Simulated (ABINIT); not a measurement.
Crystal: BeTe.

```xyz
2
Lattice="0.0000 2.7700 2.7700 2.7700 0.0000 2.7700 2.7700 2.7700 0.0000" Properties=species:S:1:pos:R:3 pbc="T T T"
Te    4.1550    4.1550    4.1550
Be    0.0000    0.0000    0.0000
```

Program: ABINIT 10.8.3 (patched build). Alike in all runs: cell as given; smearing fermi-dirac 0.05 eV. Hardware: 1 thread of Arm Neoverse V1, on a shared host.

Problem. Order these runs on this cell by their wall time, lowest first.
A. task band structure; level PBEsol; potentials or basis JTH PAW PBE v2.0; spin SOC, no magnetisation; k mesh 8 × 8 × 8; cutoff (eV) 517; fine-grid cutoff 1034.03 eV
B. task band structure; level AM05; potentials or basis JTH PAW PBE v2.0; spin off; k mesh 8 × 8 × 8; cutoff (eV) 517; fine-grid cutoff 1034.03 eV
C. task single point; level PBEsol; potentials or basis JTH PAW PBE v2.0; spin off; k mesh 5 × 5 × 5; cutoff (eV) 517; fine-grid cutoff 1034.03 eV
D. task single point; level LDA; potentials or basis JTH PAW LDA v2.0; spin off; k mesh 5 × 5 × 5; cutoff (eV) 408; fine-grid cutoff 816.342 eV

Solution. D (3.1 s), C (9.9 s), B (41 s), A (230 s).
